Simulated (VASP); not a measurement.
# CsI, self-consistent run: which settings are enough?

CsI, Pm-3m (no. 221), 2 atoms in the cell. SCAN; PAW potentials Cs_sv, I (PBE set). VASP 6.6.1.

Wanted: levels at the zone centre within 0.003 eV.

What the run is for: levels; Accuracy asked: tight.

Levels at the zone centre: counted from the valence top at that point.

POSCAR:
```
CsI
1.0
    4.5667000000      0.0000000000      0.0000000000
    0.0000000000      4.5667000000      0.0000000000
    0.0000000000      0.0000000000      4.5667000000
Cs I
1 1
Direct
    0.0000000000      0.0000000000      0.0000000000
    0.5000000000      0.5000000000      0.5000000000
```

The series start from Plane-wave cutoff (eV): 290; k-point mesh: 5 × 5 × 5; Precision mode (PREC): Accurate; Bands in all (NBANDS): 18; Placing of the Fermi level (EFERMI): EFERMI=MIDGAP. Each series keeps the choices made before it, and each single choice may use up half of a tolerance.

## Plane-wave cutoff (eV)

| Plane-wave cutoff (eV) | Levels at the zone centre, largest deviation (eV) | SCF iterations | Time (s) |
|---|---|---|---|
| 180 | 0.0063 | 19 | 16 |
| 220 | 0.0073 | 19 | 17 |
| 250 | 0.0018 | 26 | 22 |
| 290 | 0.0006 | 24 | 33 |
| 330 | 0.0010 | 21 | 28 |
| 380 | 0.0060 | 18 | 31 |
| 460 | 0.0002 | 29 | 39 |
| 580 (reference) | 0.0000 | 25 | 46 |

Chosen: 460, the loosest value from which every tighter one stays within half of the tolerance.

## k-point mesh

| k-point mesh | Levels at the zone centre, largest deviation (eV) | SCF iterations | Time (s) |
|---|---|---|---|
| 2 × 2 × 2 | 0.0628 | 27 | 23 |
| 3 × 3 × 3 | 0.0082 | 22 | 19 |
| 4 × 4 × 4 | 0.0008 | 21 | 27 |
| 5 × 5 × 5 | 0.0002 | 29 | 39 |
| 6 × 6 × 6 | 0.0000 | 29 | 53 |
| 8 × 8 × 8 | 0.0000 | 24 | 69 |
| 10 × 10 × 10 (reference) | 0.0000 | 25 | 115 |

Chosen: 4 × 4 × 4.

## Precision mode (PREC)

| Precision mode (PREC) | Levels at the zone centre, largest deviation (eV) | SCF iterations | Time (s) |
|---|---|---|---|
| SingleN | 0.0469 | 29 | 24 |
| Normal | 0.0010 | 25 | 24 |
| Accurate (reference) | 0.0000 | 21 | 27 |

Chosen: Normal.

## Bands in all (NBANDS)

| Bands in all (NBANDS) | Levels at the zone centre, largest deviation (eV) | SCF iterations | Time (s) |
|---|---|---|---|
| 9 | 0.0014 | 21 | 16 |
| 10 | 0.0001 | 25 | 18 |
| 12 | 0.0000 | 25 | 19 |
| 14 | 0.0006 | 22 | 18 |
| 18 | 0.0001 | 25 | 24 |
| 28 (reference) | 0.0000 | 25 | 26 |

Chosen: 9.

## Placing of the Fermi level (EFERMI)

| Placing of the Fermi level (EFERMI) | Levels at the zone centre, largest deviation (eV) | SCF iterations | Time (s) |
|---|---|---|---|
| EFERMI=MIDGAP | 0.0000 | 21 | 16 |
| EFERMI=LEGACY | 0.0000 | 21 | 15 |

Chosen: EFERMI=MIDGAP; no other choice that stays within half of the tolerance saves 30 % of the time.

## All choices together

| Input | Levels at the zone centre, largest deviation (eV) | Time (s) |
|---|---|---|
| the program's defaults (naive) | 0.0061 | 2.5 |
| chosen settings | 0.0013 | 16 |
| reference settings throughout | 0.0000 | 223 |

The tolerance is met.

Values of the reference run: Levels at the zone centre: 0, 0, 4.637 eV from the valence top at Gamma.

## The input

INCAR:
```
METAGGA  = SCAN           # meta-GGA
ISMEAR   = 0              # smearing method
SIGMA    = 0.03           # smearing width, eV
LWAVE    = F              # write WAVECAR
LCHARG   = F              # write CHGCAR
ISIF     = 2              # what is computed and relaxed
PREC     = Normal         # precision mode
LASPH    = T              # aspherical terms in the spheres
LREAL    = F              # projectors in reciprocal space
ALGO     = Normal         # electronic algorithm
EDIFF    = 1E-6           # SCF threshold, eV
NELM     = 120            # most SCF steps
GGA_COMPAT= F            
ENCUT    = 460            # plane-wave cutoff, eV
EFERMI   = MIDGAP       
LMIXTAU  = T            
NBANDS   = 9              # bands
```

KPOINTS:
```
Automatic mesh
0
Gamma
  4 4 4
  0 0 0
```

Commands:
```
cat potpaw_PBE.64/Cs_sv/POTCAR potpaw_PBE.64/I/POTCAR > POTCAR
mpirun -np 1 vasp_std > vasp.out
```

The chosen input took VASP 6.6.1 16 s on 1 core (Intel Xeon 6975P-C (Granite Rapids)), a shared host.

## An input that fails: tetrahedra on too few k points

VASP's message: IBZKPT: tetrahedron method fails for NKPT<4. NKPT = 1.

k mesh: 5 × 5 × 5 becomes 1 × 1 × 1.

Changes against the starting input:
```
- ISMEAR = 0
- NELM = 120
+ ISMEAR = -5
+ NELM = 65
```
